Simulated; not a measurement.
Input file:

```yaml
crystal:
  lattice:
    - [1.9371649704, 1.1184227171, 7.0275391846]
    - [-1.9371649704, 1.1184227171, 7.0275391846]
    - [0.0, -2.2368454342, 7.0275391846]
  atoms:
    - { symbol: K, position: [0.0, 0.0, 0.0] }
    - { symbol: "Y", position: [0.5, 0.5, 0.5] }
    - { symbol: S, position: [0.23444, 0.23444, 0.23444] }
    - { symbol: S, position: [0.76556, 0.76556, 0.76556] }
basis:
  ecutwfc: 500
kpoints:
  mp_grid: { grid: [9, 9, 9] }
hamiltonian:
  xc: r2scan
scf:
  occupations: { method: gaussian, width: 0.02 }
output:
  forces: true
  stress: true
  eigenvalues: true
```

It can be run as
```bash
dft run input.yaml --threads 1 --pin off --backend cpu --events-out ev --progress --plain --runs-dir out  # memory cap (--max-ram) not shown
```

Method: DFT r2SCAN, scalar-relativistic, plane waves, PAW.

Abridged output (final results; tables in files aren't shown):

```
SCF 1 converged in 6 iterations: F = -7222.295595 eV  dr2 = 4.21e-8
SCF converged after 6 iterations
Free energy (F): -7222.295595 eV
Harris-Foulkes:  -7222.295595 eV  (|F-HF|=1.39e-8)
Internal energy: -7222.295595 eV  (E = F + TS)
E sigma→0 (E₀):  -7222.295595 eV
Fermi energy:    7.902197 eV
--- Per-component energies (eV) ---
  E_band       = -204.843799
  E_kinetic    = 782.892036
  E_local      = -1374.215944  (includes V_loc(G=0)·N_el)
  E_nonlocal   = 118.724669
  E_hartree    = 463.250989
  E_xc         = -491.807156
  E_vxc        = -605.461343  (∫ρ·V_xc dr)
  E_paw        = -4848.866104  (= ΣΔE_a)
  E_vpaw       = -85.183910  (= ΣTr[D̂ρ^β])
  E_aug_tail   = 0.000003  (compensation charges beyond the density's cutoff)
  E_vtau       = 31.897292  (kinetic-family band-sum trace: ∫τ·v_τ [+ j·A + Jᵃ·Aᵃ] dr)
  E_ewald      = -1871.704416
  E_core_change = -0.569672  (= ΣΔE_core)
  E_smearing   =  0.000000  (= −TS)
--- Forces (eV/Å), atoms counted from 1 ---
  atom   1  K      0.00000000     0.00000000     0.00000000
  atom   2  Y      0.00000000     0.00000000     0.00000000
  atom   3  S      0.00000000     0.00000000     0.77348574
  atom   4  S      0.00000000     0.00000000    -0.77348574
--- Stress (GPa, compression-positive) ---
        9.642234       0.000000       0.000000
        0.000000       9.642234       0.000000
        0.000000       0.000000       8.909700
  P = ⅓ Tr σ = 9.3981 GPa (93.981 kbar)
--- Band table (eV; the first three rows and the last of 85) ---
  k-point 0: bands = ["-35.6596", "-23.2599", "-15.1876", "-14.9544", "-14.9544", "-6.3808", "-5.9072", "-5.9072", "-5.5914", "-4.0586", "3.2991", "4.7019", "4.7019", "6.2767", "6.6207", "6.6207", "10.6105", "10.6105", "10.8173", "11.8989"]
  k-point 1: bands = ["-35.6570", "-23.2557", "-15.1760", "-14.9981", "-14.9625", "-6.3532", "-6.0225", "-5.9173", "-5.3998", "-4.1344", "3.4619", "4.5662", "4.7556", "6.0628", "6.3236", "6.4495", "10.5016", "10.9186", "11.0410", "12.2409"]
  k-point 2: bands = ["-35.6506", "-23.2450", "-15.1488", "-15.1034", "-14.9830", "-6.2757", "-6.1899", "-5.9428", "-5.0516", "-4.3036", "3.8199", "4.3527", "4.8757", "5.0581", "6.1120", "6.2575", "10.1944", "11.5825", "11.6204", "12.3954"]
  k-point 84: bands = ["-35.6570", "-23.2557", "-15.1749", "-14.9981", "-14.9625", "-6.5347", "-5.9846", "-5.9174", "-4.8608", "-4.5623", "3.9398", "4.3693", "4.8035", "5.7843", "6.0576", "6.3475", "10.4102", "10.9642", "11.3915", "12.4924"]
```

Self-consistency was reached.

Run time: the r2SCAN single point behind this (4 atoms in its input) took 22 s of wall time on one thread (processor not recorded). The program was a development build.
